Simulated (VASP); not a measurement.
Write the native input for VASP 6.6.1 that does the following.

```
Task                   : single point
Functional             : PBE
Potentials or basis    : VASP PAW PBE potentials, release 64 (Br_GW, H_GW)
Cutoff                 : 450 eV
k mesh                 : 4 × 3 × 3
Occupations            : gaussian, width 0.02 eV
Spin                   : no spin polarisation
Further INCAR settings : ALGO = Normal; EDIFF = 1e-06; NBANDS = 11
```

The structure of HBr lies in POSCAR:

```
HBr
1.0
    3.3537760000      0.0000000000      0.0000000000
    1.6768880000      4.0388150000      0.0000000000
    1.6768880000      0.0000000000      4.2544000000
Br H
1 1
Direct
    0.5097660000      0.9972760000      0.9887460000
    0.0152700000      0.0012570000      0.9965290000
```

The cell comes from a database or a generator and needn't be the stable form of this composition.

The input as run:

INCAR

```
SYSTEM = HBr
PREC = Accurate ; ENCUT = 450
EDIFF = 1E-6 ; ISMEAR = 0
SIGMA = 0.02 ; LREAL = .FALSE.
LASPH = .TRUE. ; NELM = 80
ALGO = Normal ; ISIF = 2
LWAVE = .FALSE. ; LCHARG = .FALSE.
GGA = PE ; NBANDS = 11
```

KPOINTS

```
Automatic mesh
0
G
  4 3 3
  0 0 0
```

Potentials or basis: VASP PAW PBE potentials, release 64 (Br_GW, H_GW).

Command:

```sh
$ cat potpaw_PBE.64/Br_GW/POTCAR potpaw_PBE.64/H_GW/POTCAR > POTCAR
$ mpirun -np 1 vasp_std > vasp.out
```

Results of the run:

```json
{
 "Pressure": "0.6 GPa",
 "Largest force": "1.236 eV/Å",
 "Band gap on the k mesh": "1.55 eV, indirect (least direct gap 1.82 eV)"
}
```

Caveat: the k mesh is coarse (spacing up to 0.54 Å⁻¹), so the values aren't converged; an odd mesh through Γ misses points on the zone boundary, where band edges often lie; forces of over 1 eV/Å show positions far from the minimum, so gaps and moduli don't describe the material at rest.

It took 8.9 s on 1 thread of Intel(R) Xeon(R) Platinum 8488C (Sapphire Rapids) (shared host), peak memory 0.15 GiB.
